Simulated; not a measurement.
**La3AgGeS7, one structure, two calculations**

Cell: a Materials Project structure (computed, not necessarily an observed phase), taken as it stands.

Space group P6_3 (No. 173); a = 10.5225, c = 5.8984 Å, γ = 120.00°.

```
site  Wyckoff  site symmetry       x       y       z
  La       6c              1  0.6410  0.7654  0.4567
  Ag       2a            3..  0.0000  0.0000  0.8986
  Ge       2b            3..  0.3333  0.6667  0.0408
 S11       2b            3..  0.6667  0.3333  0.1661
 S13       6c              1  0.1744  0.9088  0.9427
 S14       6c              1  0.1094  0.5875  0.1913
```

One atom of each set is listed.

First run. Level of theory: DFT, PBE, plane waves and PAW, scalar-relativistic, 420 eV cutoff, Γ-centred 3×3×5 k-points, Fermi–Dirac smearing 0.02 eV.

| site | V_zz (10²¹ V/m²) | η |
| --- | --- | --- |
| La | 6.70 | 0.99 |
| Ag | 12.88 | 0.00 |
| Ge | -2.16 | 0.00 |
| S11 | 14.24 | 0.00 |
| S13 | 4.37 | 0.42 |
| S14 | 13.79 | 0.06 |

Second run. The same atoms and settings, except that the functional is r2SCAN and the cutoff is 500 eV.

Problem. What does the second run give?

Solution. 

| site | V_zz | η | change of V_zz |
| --- | --- | --- | --- |
| La | 6.69 | 0.96 | -0.01 |
| Ag | 15.28 | 0.00 | +2.40 |
| Ge | -2.22 | 0.00 | -0.06 |
| S11 | 14.22 | 0.00 | -0.02 |
| S13 | 4.00 | 0.50 | -0.37 |
| S14 | 14.14 | 0.05 | +0.35 |

The largest change of V_zz is on Ag, from 12.88 to 15.28. In per cent, |V_zz| changes by 0 on La, +19 on Ag, +3 on Ge, -8 to +3 on S (all sites that start above 0.5).

Without spin–orbit coupling (the program notes it for Ag and La) the gradients can shift by some per cent, and by up to a factor of two, as the program warns.
For the second run: The largest force is 0.3 eV/Å, so the atoms aren't at the calculated equilibrium and relaxing them would move these values.

Of two timed runs behind this (inputs of 24 atoms), the shorter took 2.6 min of wall time and the longer 5.8 min, on one thread of Arm Neoverse V1. Launch command: `dft run input.yaml --threads 1 --pin off --max-ram 2560MiB --backend cpu --events-out ev --progress --plain --runs-dir out`. The hosts were shared, and the program was a development build.
